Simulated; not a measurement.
This script for a single point of TaO2, space group P4_2/mnm with the program's Python interface holds a mistake.

Input file `tao2.cif`:
```cif
data_TaO2
_cell_length_a 5.007146
_cell_length_b 5.007146
_cell_length_c 2.876101
_cell_angle_alpha 90.00000
_cell_angle_beta 90.00000
_cell_angle_gamma 90.00000
_symmetry_space_group_name_H-M 'P 1'
_symmetry_Int_Tables_number 1
loop_
_symmetry_equiv_pos_as_xyz
'x, y, z'
loop_
_atom_site_label
_atom_site_type_symbol
_atom_site_fract_x
_atom_site_fract_y
_atom_site_fract_z
Ta1 Ta    0.000000    0.000000    0.500000
Ta2 Ta    0.500000    0.500000    0.000000
O3 O    0.714724    0.285276    0.500000
O4 O    0.285276    0.714724    0.500000
O5 O    0.214724    0.214724    0.000000
O6 O    0.785276    0.785276    0.000000
```

`tao2.py`
```python
# -*- coding: utf-8 -*-
"""Single point of TaO2."""

from collections import Counter
from pathlib import Path
import json

import dft as az
from ase.io import read
import numpy as np

atoms = read("tao2.cif")
xtal = az.Crystal.from_ase(atoms)

# settings of the run
job = (
    xtal.calculation()
    .occupations(az.OccupationsMethod.FERMI_DIRAC)
    .functional("pbe")
    .kpoints(length=24)
    .basis(19 * az.Ha)
    .charge(1)
    .scf(max_iterations=75)
    .density()
    .electron_localization_function()
    .output_files(volumetric_format="npy")
    .bader_charges()
)
done = job.run(events_out="events.ndjson")
r = done.report
with open("events.ndjson") as stream:
    kinds = Counter(json.loads(line)["event"] for line in stream)
print("events:", {kind: kinds[kind] for kind in ("scf_iter", "scf_done", "notice", "finished")})

print(f"free energy      {r['free_energy_ev']:.5f} eV")
print(f"per atom         {r['free_energy_ev'] / len(done.lattice.sites):.5f} eV")
print(f"SCF iterations   {r['n_iterations']}  (converged: {r['converged']})")

# ELF is 0.5 in a uniform gas and nears 1 where pairs localise
folder = Path(done.write_results("elf"))
elf = np.load(folder / "elf.npy")
peak = np.unravel_index(elf.argmax(), elf.shape)
print(f"largest ELF {elf.max():.3f} at grid fractions", np.round(np.array(peak) / elf.shape, 3))
for level in (0.2, 0.5, 0.7, 0.8, 0.9):
    print(f"share of the cell with ELF over {level}: {np.mean(elf > level):.3f}")

charges = done.bader_charges()
for atom in charges.atoms:
    print(f"Bader charge {atom.symbol:2s} {atom.partial_charge_e:+.3f} e")

print(job.to_yaml())

rho = done.density()
total = sum(ch.density_e_per_ang3 for ch in rho.channels[:2]) if len(rho.channels) < 3 else rho.channels[0].density_e_per_ang3
print("grid", rho.dims, "electrons", round(float(total.mean() * rho.cell_volume_ang3), 4))
print(f"density range {total.min():.4f} to {total.max():.4f} e/A^3")
print(np.array2string(total[:: max(rho.dims[0] // 8, 1), :: max(rho.dims[1] // 8, 1), 0], precision=3, suppress_small=True))
```

```console
$ python tao2.py
events: {'scf_iter': 7, 'scf_done': 1, 'notice': 2, 'finished': 1}
free energy      -22152.70327 eV
per atom         -3692.11721 eV
SCF iterations   7  (converged: True)
largest ELF 0.833 at grid fractions [0.25  0.325 0.   ]
share of the cell with ELF over 0.2: 0.513
share of the cell with ELF over 0.5: 0.295
share of the cell with ELF over 0.7: 0.168
share of the cell with ELF over 0.8: 0.055
share of the cell with ELF over 0.9: 0.000
Bader charge Ta +2.818 e
Bader charge Ta +2.818 e
Bader charge O  -1.159 e
Bader charge O  -1.159 e
Bader charge O  -1.159 e
Bader charge O  -1.159 e
crystal:
  lattice:
    - [5.007146, 0.0, 0.0]
    - [0.0, 5.007146, 0.0]
    - [0.0, 0.0, 2.876101]
  atoms:
    - { symbol: Ta, position: [0.0, 0.0, 0.5] }
    - { symbol: Ta, position: [0.5, 0.5, 0.0] }
    - { symbol: O, position: [0.714724, 0.285276, 0.5] }
    - { symbol: O, position: [0.285276, 0.714724, 0.5] }
    - { symbol: O, position: [0.21472400000000003, 0.21472400000000003, 0.0] }
    - { symbol: O, position: [0.785276, 0.785276, 0.0] }
basis:
  ecutwfc: 517.016338673772
kpoints:
  mp_grid:
    grid: [5, 5, 8]
hamiltonian:
  xc: pbe
total_charge: 1.0
scf:
  max_iter: 75
  occupations:
    method: fermi_dirac
output:
  write_density: true
  volumetric_format: npy
  elf: true
  bader: true

grid (40, 40, 24) electrons 49.0
density range 0.0191 to 7.5600 e/A^3
[[0.292 0.282 0.222 0.064 0.02  0.064 0.222 0.282]
 [0.282 1.7   3.23  0.391 0.048 0.041 0.065 0.104]
 [0.222 3.23  6.427 0.796 0.167 0.133 0.101 0.065]
 [0.064 0.391 0.796 1.17  3.112 1.059 0.133 0.041]
 [0.02  0.048 0.167 3.112 3.02  3.112 0.167 0.048]
 [0.064 0.041 0.133 1.059 3.112 1.17  0.796 0.391]
 [0.222 0.065 0.101 0.133 0.167 0.796 6.427 3.23 ]
 [0.282 0.104 0.065 0.041 0.048 0.391 3.23  1.7  ]]
```

The script ran to its end, but the result can't be trusted. Why?

The fault: the net charge is wrong for this system. Mended:

```diff
--- before
+++ after
@@ -21,3 +21,2 @@
     .basis(19 * az.Ha)
-    .charge(1)
     .scf(max_iterations=75)
```

With that change:

```console
$ python tao2.py
events: {'scf_iter': 6, 'scf_done': 1, 'notice': 2, 'finished': 1}
free energy      -22139.84199 eV
per atom         -3689.97367 eV
SCF iterations   6  (converged: True)
largest ELF 0.834 at grid fractions [0.175 0.75  0.5  ]
share of the cell with ELF over 0.2: 0.522
share of the cell with ELF over 0.5: 0.287
share of the cell with ELF over 0.7: 0.160
share of the cell with ELF over 0.8: 0.052
share of the cell with ELF over 0.9: 0.000
Bader charge Ta +2.491 e
Bader charge Ta +2.491 e
Bader charge O  -1.246 e
Bader charge O  -1.246 e
Bader charge O  -1.246 e
Bader charge O  -1.246 e
crystal:
  lattice:
    - [5.007146, 0.0, 0.0]
    - [0.0, 5.007146, 0.0]
    - [0.0, 0.0, 2.876101]
  atoms:
    - { symbol: Ta, position: [0.0, 0.0, 0.5] }
    - { symbol: Ta, position: [0.5, 0.5, 0.0] }
    - { symbol: O, position: [0.714724, 0.285276, 0.5] }
    - { symbol: O, position: [0.285276, 0.714724, 0.5] }
    - { symbol: O, position: [0.21472400000000003, 0.21472400000000003, 0.0] }
    - { symbol: O, position: [0.785276, 0.785276, 0.0] }
basis:
  ecutwfc: 517.016338673772
kpoints:
  mp_grid:
    grid: [5, 5, 8]
hamiltonian:
  xc: pbe
scf:
  max_iter: 75
  occupations:
    method: fermi_dirac
output:
  write_density: true
  volumetric_format: npy
  elf: true
  bader: true

grid (40, 40, 24) electrons 50.0
density range 0.0220 to 7.6020 e/A^3
[[0.325 0.296 0.227 0.068 0.023 0.068 0.227 0.296]
 [0.296 1.707 3.245 0.404 0.054 0.045 0.071 0.124]
 [0.227 3.245 6.503 0.812 0.186 0.15  0.107 0.071]
 [0.068 0.404 0.812 1.164 3.163 1.134 0.15  0.045]
 [0.023 0.054 0.186 3.163 3.035 3.163 0.186 0.054]
 [0.068 0.045 0.15  1.134 3.163 1.164 0.812 0.404]
 [0.227 0.071 0.107 0.15  0.186 0.812 6.503 3.245]
 [0.296 0.124 0.071 0.045 0.054 0.404 3.245 1.707]]
```

Notes:
- Absolute energies stand on the zero of these potentials, so only differences at equal settings mean something.
- No spin polarisation was allowed.
- The mesh is modest for a metal, so energies can be off by several to tens of meV an atom and pressures by half a GPa or more; differences at equal mesh fare better.
- Spin-orbit coupling, which matters for elements this heavy, is left out.
- Grid values close to the nuclei reflect the PAW or pseudopotential construction, not the all-electron fields.
- This cell is a computed structure, which may not be the phase found in nature.
- The whole script took 74 s on 1 thread of Arm Neoverse V1, on a shared host, peak memory 0.48 GiB.

(A comment or docstring line of the script was reworded after the run, the code is as it ran; lines on the test bed's own set-up are left out of the output.)
